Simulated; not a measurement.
## Calculated with an electronic-structure code: ThH₂, settings compared

Run with:

```bash
dft run input.yaml --threads 1 --pin off --max-ram 2560MiB --backend cpu --events-out ev --progress --plain --runs-dir out
```

input.yaml:

```yaml
crystal:
  lattice:
    - [-2.073949, 2.073949, 2.544382]
    - [2.073949, -2.073949, 2.544382]
    - [2.073949, 2.073949, -2.544382]
  atoms:
    - { symbol: Th, position: [0.0, 0.0, 0.0] }
    - { symbol: H, position: [0.75, 0.25, 0.5] }
    - { symbol: H, position: [0.25, 0.75, 0.5] }
  symmetry: { tolerance: 0.0003 }
kpoints:
  mp_grid: { grid: [6, 6, 6], shift: [0, 0, 0] }
magnetization:
  spin_polarized: false
scf:
  occupations: { method: fermi_dirac, width: 0.0145 }
hamiltonian:
  pseudopotentials: { kind: paw }
  xc: pbe
basis:
  ecutwfc: 420
output:
  forces: true
  stress: true
  eigenvalues: true
```

Origin of the cell: a database entry, scaled a little.

Output of this run (shortened):

```
SCF iter   1: F=—  HF=-13266.788983 eV  Δρ=3.27e-3  dr2=2.09e-3
SCF iter   2: F=—  HF=-13266.789973 eV  Δρ=1.64e-3  dr2=3.32e-4
SCF iter   3: F=—  HF=-13266.790308 eV  Δρ=3.04e-4  dr2=2.30e-5
SCF iter   4: F=—  HF=-13266.790310 eV  Δρ=6.19e-5  dr2=1.13e-6
SCF iter   5: F=-13266.790310 eV  HF=-13266.790310 eV  Δρ=1.04e-5  dr2=1.51e-8
SCF iter   6: F=-13266.790310 eV  HF=-13266.790310 eV  Δρ=1.12e-6  dr2=1.40e-10
SCF 1 converged in 6 iterations: F = -13266.790310 eV  dr2 = 1.40e-10
SCF converged after 6 iterations
Free energy (F): -13266.790310 eV
Harris-Foulkes:  -13266.790310 eV  (|F-HF|=2.16e-10)
Internal energy: -13266.789379 eV  (E = F + TS)
E sigma→0 (E₀):  -13266.789845 eV
Entropy (-TS):   -0.000931 eV (-0.310 meV/atom)
Fermi energy:    12.020220 eV
--- Per-component energies (eV) ---
  E_band       = -43.306172
  E_kinetic    = 249.518501
  E_local      = -406.943285  (includes V_loc(G=0)·N_el)
  E_nonlocal   = 159.727973
  E_hartree    = 100.567476
  E_xc         = -406.200838
  E_vxc        = -199.906782  (∫ρ·V_xc dr)
  E_paw        = -12048.796105  (= ΣΔE_a)
  E_vpaw       = -46.835170  (= ΣTr[D̂ρ^β])
  E_aug_tail   = -0.002363  (compensation charges beyond the density's cutoff)
  E_ewald      = -914.660739
  E_smearing   = -0.000931  (= −TS)
  Σ components = -13266.790310   (vs F -13266.790310, Δ=0.00e0)
--- Forces (eV/Å), atoms counted from 1 ---
  atom   1  Th     0.000000     0.000000     0.000000
  atom   2  H      0.000000     0.000000     0.000000
  atom   3  H      0.000000     0.000000     0.000000
  max |Σ_I F_I| component: 0.0 eV/Å
--- Stress (GPa, compression-positive) ---
       -6.689033       0.000000       0.000000
        0.000000      -6.689033       0.000000
        0.000000       0.000000      -4.643414
  P = ⅓ Tr σ = -6.0072 GPa (-60.072 kbar)
```

The same input was run again with these changes:

1. `kpoints.mp_grid.grid` [6, 6, 6] → [9, 9, 9]
2. `hamiltonian.hubbard` default → { sites: [{ species: Th, l: f, u_eff: 2.0 }], double_counting: amf }; `scf.eigensolver.kind` default → davidson
3. `basis.xc_grid` default → 4; `scf.convergence.dr2_threshold` default → 1.0e-08
4. `hamiltonian.hubbard` default → { sites: [{ species: H, l: g, u_eff: 4.0 }] }; `scf.max_iter` default → 100

| run | end | SCF iterations | P (GPa) | max force component (eV/Å) | moment (μB) | ΔE(σ→0) (meV/atom) |
| --- | --- | --- | --- | --- | --- | --- |
| base | converged | 6 | -6.01 | 0.000 | – | 0 |
| 1 | converged | 6 | -5.99 | 0.000 | – | -2.55 |
| 2 | converged | 7 | -6.04 | 0.000 | – | – |
| 3 | converged | 6 | -6.01 | 0.000 | – | 0.00 |
| 4 | input refused | 0 | – | – | – | – |

Energies are compared only where functional, datasets, charge and starting cell are the same.

Caveats of the base run: no spin-orbit coupling, though heavy elements are present; the k mesh is coarse if the cell is a metal.

The base run took 1.1 s of wall time on 1 CPU thread(s) of a shared host, from the program's own first density.
